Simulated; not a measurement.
CdTe (F-43m), frozen normal mode

The calculation used an electronic-structure code, DFT PBE, scalar-relativistic, plane waves, PAW. The runs took a 420 eV cutoff, a Γ-centred 12×12×8 mesh and Gaussian smearing (0.05 eV). No spin polarisation. Energies are free energies at this smearing, counted from the undisturbed cell; pressure is positive in compression.

Zero of the scan (relaxed at this level):

```
Cd Te
1.0
     0.00000   -3.30869   -3.30869
    -3.30869    0.00000   -3.30869
     3.30869    3.30869   -6.61737
Cd Te
2 2
Direct
  0.50000 0.50000 0.50000
  0.00000 0.00000 0.00000
  0.37500 0.37500 0.87500
  0.87500 0.87500 0.37500
```

A zone-centre mode of this cell is frozen in: each atom moves by x times its row below, so x is the largest displacement.
```
atom ux uy uz
 Cd1   0.402   0.402   0.804
 Cd2  -0.402  -0.402  -0.804
 Te3   0.408   0.408   0.816
 Te4  -0.408  -0.408  -0.816
```

```
  x (Å)  ΔE (meV/cell)
-0.2000          665.6
-0.1000          155.6
 0.0000            0.0
 0.0500           38.3
 0.1500          359.9
 0.1750          498.9
```

Predict the pressure (GPa) at each point.

| x (Å) | pressure (GPa) |
| --- | --- |
| -0.2000 | 2.4 |
| -0.1000 | 0.6 |
| 0.0000 | 0.0 |
| 0.0500 | 0.2 |
| 0.1500 | 1.3 |
| 0.1750 | 1.8 |

Cost: 6 runs of about 17 core-minutes in all, on Intel Xeon Processor @ 2.70GHz (shared hosts).